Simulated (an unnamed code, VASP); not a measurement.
# Cross-check of B2Ru between VASP and the unnamed code

Aim: how closely do two programs agree when they are given the same cell, functional and k mesh? The structure shown comes from an earlier run, which isn't shown and may have moved the atoms alone.

Main program and level: unnamed code; plane waves, with VASP 6.6.1 beside it; r2SCAN.

**1. The starting structure**

It takes space group Pmmn (No. 59, orthorhombic). The conventional cell has a = 2.868 Å, b = 4.643 Å, c = 4.039 Å, α = 90.00°, β = 90.00°, γ = 90.00°. Nearest to B lie 3 B at 1.82 to 1.88 Å and 4 Ru at 2.16 to 2.27 Å. Nearest to Ru lie 8 B at 2.16 to 2.27 Å. Farther neighbours are not listed.

**2. The unnamed code: elastic constants, r2SCAN**

The unnamed code runs on its default PAW (the set named soft_2) files.

Elastic constants are differences of stresses under small strains, so they test the stress and the mesh.

Contents of input.yaml:

```yaml
crystal:
  lattice:
    - [2.8676254375, 0.0, 0.0]
    - [0.0, 4.6430200605, 0.0]
    - [0.0, 0.0, 4.0390254072]
  atoms:
    - { symbol: B, position: [0.0, 0.8043724985, 0.3624266598] }
    - { symbol: B, position: [0.0, 0.1956275015, 0.3624266598] }
    - { symbol: B, position: [0.5, 0.3043724985, 0.6375733402] }
    - { symbol: B, position: [0.5, 0.6956275015, 0.6375733402] }
    - { symbol: Ru, position: [0.0, 0.0, 0.8464511998] }
    - { symbol: Ru, position: [0.5, 0.5, 0.1535488002] }
kpoints:
  mp_grid: { grid: [10, 6, 8] }
hamiltonian:
  xc: r2scan
scf:
  occupations: { method: gaussian, width: 0.1 }
output:
  forces: true
  stress: true
  eigenvalues: true
elastic:
  mode: relaxed_ion
  stencil: two_point
```

The run is started by

```console
> dft run input.yaml --threads 8 --pin off --max-ram 16384MiB --backend cpu --events-out ev --progress --plain --runs-dir out
```

Numbers of over 12 decimals in the logs are rounded to 6 here.

Output:

```text
Engine: dft, aarch64-unknown-linux-gnu
Pseudopotentials: kind: paw
Pseudopotential: B, paw, valence charge 3, recommended cutoff 500 eV (meta_gga), B.paw
Pseudopotential: Ru, paw, valence charge 16, recommended cutoff 500 eV (meta_gga), Ru.paw
Functional definition: r2SCAN
  parameter k0 = 0.174
  parameter k1 = 0.065
  parameter a1 = 4.9479
  exchange = r2scan_x(k0 = k0, k1 = k1, a1 = a1)
  correlation = r2scan_c
Crystal: 6 atoms, lattice volume = 53.777 Å³
Basis set: ecut = 500 eV, 1365 PW (Γ), exchange–correlation on 96×144×120 points (64 copies of the dense FFT grid, shifted against one another)
Bands: 28, of which v1, the nominal top of the filled ones, is band 22 counted from 1 (21 counted from 0)
Symmetry: 8 space group operations
Space group: Pmmn (ITA 59), of the structure as read, at distance tolerance 3.8e-5 Å
k-points: 120 of 480
Non-local potential: B, projectors of the file, l = 0: 2, l = 1: 2, l = 2: 1
Non-local potential: Ru, projectors of the file, l = 0: 3, l = 1: 2, l = 2: 2, l = 3: 1
PAW form: soft (Blöchl's): semilocal exchange-correlation on the pseudo side does not see the compensation charge
PAW frozen core: B, regenerated for the run's functional (the file was generated under x = pbe(κ = 0.804, μ = 0.219515), c = pbe(β = 0.066725))
PAW frozen core: Ru, regenerated for the run's functional (the file was generated under x = pbe(κ = 0.804, μ = 0.219515), c = pbe(β = 0.066725))
PAW one-centre angular grid: B, 302 points (default); XC on 160 Gauss nodes
PAW one-centre angular grid: Ru, 590 points (default); XC on 160 Gauss nodes
Initial density: superposition of atomic densities (neutral atoms: chi_scale 0, normalization atom), corrected by the library's trained network
Initial wavefunctions: pseudopotential atomic-orbital guess
Functional: x = r2scan, c = r2scan; τ floored in thin density (d = 2e-4 eV/Å³)
SCF iter   1: F=—  HF=-12409.382032 eV  |F-HF|=—  |Δ(HF+E_count)|=         —  Δρ=1.21e-2  dr2=6.35e-2  dr2_τ=4.27e-1  ethr=1.77e-3  ⟨swp⟩=5.7  Hψ=14499  notcnv=0
preconditioner: auto → Kerker (q_TF=auto, 2.639 Å⁻¹)  [metal: Δε(μ)=0.020 eV  Ē_g=8.846 eV  σ=0.100 eV  W_gap=0.11  n_scr=14 (ndim 8)  ℏωp=26.8 eV  f_vac=0.000  D(μ)=1.26/eV (n_scr^D=4)]
SCF iter   2: F=—  HF=-12409.498968 eV  |F-HF|=—  |Δ(HF+E_count)|=   1.17e-1  Δρ=6.88e-3  dr2=1.11e-2  dr2_τ=1.45e-3  ethr=1.44e-4  ⟨swp⟩=2.0  Hψ=6554  notcnv=0  defer=166
SCF iter   3: F=—  HF=-12409.500075 eV  |F-HF|=—  |Δ(HF+E_count)|=   1.11e-3  Δρ=2.09e-3  dr2=1.57e-3  dr2_τ=1.94e-4  ethr=2.53e-5  ⟨swp⟩=2.2  Hψ=5847  notcnv=0  defer=166
SCF iter   4: F=—  HF=-12409.500222 eV  |F-HF|=—  |Δ(HF+E_count)|=   1.47e-4  Δρ=4.07e-4  dr2=7.19e-5  dr2_τ=3.42e-6  ethr=3.58e-6  ⟨swp⟩=2.6  Hψ=5038  notcnv=0  defer=166
SCF iter   5: F=—  HF=-12409.500248 eV  |F-HF|=—  |Δ(HF+E_count)|=   2.62e-5  Δρ=1.02e-4  dr2=6.39e-6  dr2_τ=2.34e-7  ethr=1.63e-7  ⟨swp⟩=2.4  Hψ=5025  notcnv=0  defer=166
SCF iter   6: F=—  HF=-12409.500249 eV  |F-HF|=—  |Δ(HF+E_count)|=   1.47e-6  Δρ=2.48e-5  dr2=2.64e-7  dr2_τ=3.86e-8  ethr=1.45e-8  ⟨swp⟩=2.0  Hψ=4776  notcnv=0  defer=166
SCF iter   7: F=—  HF=-12409.500250 eV  |F-HF|=—  |Δ(HF+E_count)|=   1.01e-6  Δρ=7.33e-6  dr2=2.89e-8  dr2_τ=1.91e-9  ethr=6.01e-10  ⟨swp⟩=2.3  Hψ=5291  notcnv=0  defer=166
SCF iter   8: F=—  HF=-12409.500250 eV  |F-HF|=—  |Δ(HF+E_count)|=   2.90e-9  Δρ=2.08e-6  dr2=1.57e-9  dr2_τ=3.78e-10  ethr=6.57e-11  ⟨swp⟩=2.1  Hψ=4879  notcnv=0  defer=166
SCF iter   9: F=—  HF=-12409.500250 eV  |F-HF|=—  |Δ(HF+E_count)|=  6.62e-10  Δρ=6.23e-7  dr2=1.06e-10  dr2_τ=9.19e-12  ethr=3.57e-12  ⟨swp⟩=2.0  Hψ=4845  notcnv=0  defer=166
SCF iter  10: F=—  HF=-12409.500250 eV  |F-HF|=—  |Δ(HF+E_count)|=  7.28e-11  Δρ=1.44e-7  dr2=8.18e-12  dr2_τ=1.35e-12  ethr=2.42e-13 (applied; sched 1.00e-12)  ⟨swp⟩=2.1  Hψ=5608  notcnv=0  defer=166
SCF iter  11: F=—  HF=-12409.500250 eV  |F-HF|=—  |Δ(HF+E_count)|=  3.64e-12  Δρ=3.20e-8  dr2=4.36e-13  dr2_τ=2.02e-14  ethr=1.86e-14 (applied; sched 1.00e-12)  ⟨swp⟩=2.1  Hψ=4657  notcnv=0  defer=166
SCF iter  12: F=-12409.500250 eV  HF=-12409.500250 eV  |F-HF|=3.64e-12  |Δ(HF+E_count)|=  3.64e-12  Δρ=6.41e-9  dr2=1.83e-14  dr2_τ=2.43e-15  ethr=1.00e-12  ⟨swp⟩=9.4  Hψ=14281  notcnv=0
SCF 1 converged in 12 iterations: F = -12409.500250 eV  dr2 = 1.83e-14
  greatest PAW one-centre occupation: 0.996 electrons in one spin orbital (limit 2), on the Ru atom at site 5 (counted from 0), in its partial waves of l = 1
relax step   1: F+E_penalty+E_count = -12409.50025050 eV  Δ(F+E_penalty+E_count) = +0.000e0 eV  max|allowed force component| = 1.546e-4 eV/Å  Δτ_max = 0.0000 Å  (12 SCF iters, accepted)
[...]
relax step   2: F+E_penalty+E_count = -12409.50012250 eV  Δ(F+E_penalty+E_count) = -1.323e-5 eV  max|allowed force component| = 5.838e-5 eV/Å  Δτ_max = 0.0007 Å  (8 SCF iters, accepted)
[...]
relax step   3: F+E_penalty+E_count = -12409.50012250 eV  Δ(F+E_penalty+E_count) = -5.148e-10 eV  max|allowed force component| = 1.471e-5 eV/Å  Δτ_max = 0.0000 Å  (5 SCF iters, accepted)
iter 1 solved again at ethr=1.00e-12 eV; its pass at ethr=3.10e-3 eV (dr2=8.68e-14 eV) is discarded
[...]
E_vpaw       = -467.131753  (= ΣTr[D̂ρ^β])
  E_aug_tail   = 0.000163  (compensation charges beyond the density's cutoff)
  E_vtau       = 45.519083  (kinetic-family band-sum trace: ∫τ·v_τ [+ j·A + Jᵃ·Aᵃ] dr)
  E_ewald      = -4360.573553
  E_core_change = -0.695679  (= ΣΔE_core)
  E_smearing   = -0.006352  (= −TS)
  E_closure    = 0.000000  (closes the sum)
  Σ components = -12409.500251   (vs F -12409.500251, Δ=0.00e0)
--- Forces (eV/Å), atoms counted from 1 ---
  atom   1  B      0.00000000    -0.00000579     0.00000543
  atom   2  B      0.00000000     0.00000579     0.00000543
  atom   3  B      0.00000000    -0.00000579    -0.00000543
  atom   4  B      0.00000000     0.00000579    -0.00000543
  atom   5  Ru     0.00000000     0.00000000    -0.00003186
  atom   6  Ru     0.00000000     0.00000000     0.00003186
  max |Σ_I F_I| component: 0.00e0 eV/Å
--- Stress (GPa, compression-positive) ---
       -0.000542       0.000000       0.000000
        0.000000       0.000797       0.000000
        0.000000       0.000000       0.008029
  P = ⅓ Tr σ = 0.0028 GPa (0.028 kbar)
--- Band table (eV; the first three rows and the last of 120) ---
  k-point 0: bands = [... 18 lower, 14.5488, 15.3580, 15.7465, 16.4082, 17.7441, 19.5878, 21.9989, 22.0539, ... 2 higher]
  k-point 1: bands = [... 18 lower, 14.4087, 15.4892, 15.7809, 16.2722, 18.0974, 19.3636, 21.8508, 22.0091, ... 2 higher]
  k-point 2: bands = [... 18 lower, 13.9711, 15.5306, 15.7544, 15.9033, 18.4999, 19.0029, 20.7216, 22.1497, ... 2 higher]
  k-point 119: bands = [... 18 lower, 14.3207, 14.3207, 15.0490, 15.0490, 18.6247, 18.6247, 18.8629, 18.8629, ... 2 higher]
--- Elastic constants: 6 strain directions × 2 members + reference (group order 8) ---
  dense FFT box of the reference and of every strained cell: 24×36×30
  strains applied: 11, 22, 33, 23, 13, 12; error gains: componentwise 1.00 (the most a stress slope's error grows in a printed constant), spectral 1.00 (1 for all six strains in a standard setting)
  reference relaxed by the batch: 3 steps; max|allowed force component| 1.55e-4 eV/Å at the deck's positions, 3.18e-5 at the last accepted step, 3.19e-5 by the solve of record
  largest displacement 9.0e-6 Å; the constants are those of the deck's cell at these positions:
  atoms:
    - { symbol: B, position: [0.0, 0.804372, 0.362425] }
    - { symbol: B, position: [0.0, 0.195628, 0.362425] }
    - { symbol: B, position: [0.5, 0.304372, 0.637575] }
    - { symbol: B, position: [0.5, 0.695628, 0.637575] }
    - { symbol: Ru, position: [0.0, 0, 0.846451] }
    - { symbol: Ru, position: [0.5, 0.500000, 0.153549] }
  C = ∂σ_k/∂η_j (tension-positive GPa; Voigt order 11 22 33 23 13 12):
       473.190    190.705    133.791      0.000      0.000      0.000
       190.685    547.266    147.022      0.000      0.000      0.000
       133.797    147.012    723.105      0.000      0.000      0.000
         0.000      0.000      0.000    213.356      0.000      0.000
         0.000      0.000      0.000      0.000    111.418      0.000
         0.000      0.000      0.000      0.000      0.000    186.117
  reference stress σ⁰ (GPa):      0.001     -0.001     -0.008     -0.000     -0.000     -0.000
  C* (energy form; C + prestress term) asymmetry max|C*_kj − C*_jk| = 2.133e-2 GPa — a small one proves nothing (zero by symmetry where the batch's group is 432, −43m or m−3m); a large one is finite-difference/SCF noise where every solve meets its electron count
  moduli (Voigt/Reuss/Hill, GPa): K = 298.51/293.32/295.92   G = 186.98/171.40/179.19   E = 447.29   ν = 0.248
  mechanically stable: yes (min eigenvalue of sym C = 111.42 GPa)
  strain η (Voigt 11):  stress-route row diagonal C_11 = 473.19 GPa, energy-path curvature d²(F+E_count+ΔE)/dδ²/Ω₀ = 473.07 GPa
         δ    σ_11 (GPa)             F (eV)   n_scf  n_hpsi   n_pw
    -2.000e-3      -0.9543      -12409.4999307       2   29370   1384   relax 4 steps, max|allowed force component| 2.80e-5 eV/Å
     2.000e-3       0.9385      -12409.4999317       2   29411   1390   relax 3 steps, max|allowed force component| 1.84e-6 eV/Å
  strain η (Voigt 22):  stress-route row diagonal C_22 = 547.27 GPa, energy-path curvature d²(F+E_count+ΔE)/dδ²/Ω₀ = 547.25 GPa
         δ    σ_22 (GPa)             F (eV)   n_scf  n_hpsi   n_pw
    -2.000e-3      -1.0994      -12409.4998778       2   29420   1390   relax 4 steps, max|allowed force component| 1.39e-6 eV/Å
     2.000e-3       1.0896      -12409.4998795       2   29354   1390   relax 3 steps, max|allowed force component| 2.29e-6 eV/Å
  strain η (Voigt 33):  stress-route row diagonal C_33 = 723.10 GPa, energy-path curvature d²(F+E_count+ΔE)/dδ²/Ω₀ = 723.03 GPa
         δ    σ_33 (GPa)             F (eV)   n_scf  n_hpsi   n_pw
    -2.000e-3      -1.4651      -12409.4997542       2   29395   1382   relax 4 steps, max|allowed force component| 1.90e-5 eV/Å
     2.000e-3       1.4273      -12409.4997687       2   29368   1390   relax 3 steps, max|allowed force component| 4.48e-6 eV/Å
  strain η (Voigt 23):  stress-route row diagonal C_44 = 213.36 GPa, energy-path curvature d²(F+E_count+ΔE)/dδ²/Ω₀ = 213.26 GPa
         δ    σ_23 (GPa)             F (eV)   n_scf  n_hpsi   n_pw
    -2.000e-3      -0.4267      -12409.5001034       2   38280   1386   relax 5 steps, max|allowed force component| 1.99e-5 eV/Å
     2.000e-3       0.4267      -12409.5001034       2   38223   1386   relax 4 steps, max|allowed force component| 4.83e-5 eV/Å
  strain η (Voigt 13):  stress-route row diagonal C_55 = 111.42 GPa, energy-path curvature d²(F+E_count+ΔE)/dδ²/Ω₀ = 111.35 GPa
         δ    σ_13 (GPa)             F (eV)   n_scf  n_hpsi   n_pw
    -2.000e-3      -0.2228      -12409.5001735       2   41166   1386   relax 5 steps, max|allowed force component| 3.52e-5 eV/Å
     2.000e-3       0.2228      -12409.5001735       2   41192   1386   relax 4 steps, max|allowed force component| 2.32e-5 eV/Å
  strain η (Voigt 12):  stress-route row diagonal C_66 = 186.12 GPa, energy-path curvature d²(F+E_count+ΔE)/dδ²/Ω₀ = 186.06 GPa
         δ    σ_12 (GPa)             F (eV)   n_scf  n_hpsi   n_pw
    -2.000e-3      -0.3722      -12409.5001225       2   39260   1390   relax 3 steps, max|allowed force component| 4.36e-5 eV/Å
     2.000e-3       0.3722      -12409.5001225       2   39277   1390   relax 3 steps, max|allowed force component| 1.47e-5 eV/Å
[key lines of the parts left out:]
SCF converged after 2 iterations
Free energy (F): -12409.500251 eV
Fermi energy:    17.706350 eV
```

Wall time 2.5 min (8 threads of Arm Neoverse V2, shared host); peak memory 0.78 GiB.

The column dr2 measures how far the density is from self-consistency, as an energy; F and HF (Harris–Foulkes) agree once it is small.

(Part 1 of 2 ends here.)

[Lines on the potential files, build, host, timing and source positions are cut from VASP's logs without a mark.]

[Logs are printed without paths, hosts, clocks, repeated set-up lines and the standing remarks that a program may print on its own settings, such as how far it seeks lower states.]

[Hosts, paths, dates, database ids (printed as entryN), source tags and the programs' standing remarks are cut or masked in the printed files.]

[VASP runs that did not converge can be left out without a line of their own.]
